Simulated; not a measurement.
# PdAu: the cost of one run

Program: an electronic-structure code. Level of theory: DFT PBE, scalar-relativistic, plane waves, PAW. These are calculated values, not measurements.

### Step 1. The starting structure

The structure is trigonal, space group P3m1 (No. 156). The conventional cell has a = 2.852 Å, b = 2.852 Å, c = 31.530 Å, α = 90.00°, β = 90.00°, γ = 120.00°. Pd (site symmetry 3m) is surrounded by 3 Au at 2.83 Å and 6 Pd at 2.85 Å. Around Au (site symmetry 3m) lie 6 Pd at 2.83 Å and 6 Au at 2.85 Å. Pd (site symmetry 3m) has 6 Au at 2.83 Å and 6 Pd at 2.85 Å as nearest neighbours. Au (site symmetry 3m) is surrounded by 3 Pd at 2.83 Å and 6 Au at 2.85 Å.

Coordinates:

```
Pd Au
1.0
     2.85245    0.00000    0.00000
    -1.42623    2.47030    0.00000
     0.00000    0.00000   31.52966
Pd Au
3 3
Cartesian
  0.0000 1.6469 10.0000
  0.0000 0.0000 14.6119
  1.4262 0.8234 19.2237
  1.4262 0.8234 12.3059
  0.0000 1.6469 16.9178
  0.0000 0.0000 21.5297
```

Slab cut from the bulk at the bulk's listed lattice constants, lower half held.

### Step 2. Relaxing the atoms

Contents of input.yaml:

```yaml
crystal:
  lattice:
    - [2.85245268, 0.0, 0.0]
    - [-1.42622634, 2.47029648, 0.0]
    - [0.0, 0.0, 31.5296602685]
  atoms:
    - { symbol: Pd, position: [0.33333333, 0.66666667, 0.3171616793] }
    - { symbol: Au, position: [0.66666667, 0.33333333, 0.3902970114] }
    - { symbol: Pd, position: [0.0, 0.0, 0.463432334] }
    - { symbol: Au, position: [0.33333333, 0.66666667, 0.536567666] }
    - { symbol: Pd, position: [0.66666667, 0.33333333, 0.6097029886] }
    - { symbol: Au, position: [0.0, 0.0, 0.6828383207] }
basis:
  ecutwfc: 420.0
  fft_grid_basis: typed
kpoints:
  mp_grid: { grid: [12, 12, 1] }
hamiltonian:
  xc: pbe
scf:
  occupations: { method: gaussian, width: 0.1 }
output:
  forces: true
  eigenvalues: true
efield:
  axis: 3
  dipole_correction: true
  ramp_width: 0.04
relax:
  adjacent_minimum: "off"
  f_tol: 0.04
  max_steps: 40
  constraints: [{ sites: [0, 1, 2] }]
```

Command:

```bash
dft run input.yaml --threads 1 --pin off --max-ram 2211MiB --backend cpu --events-out ev --progress --plain --runs-dir out
```

**Question.** How long does this run take on 1 thread of AMD EPYC 9R45 (Zen 5), shared host, and how much memory does it need?

About 29 s, with a peak of 0.6 GiB.
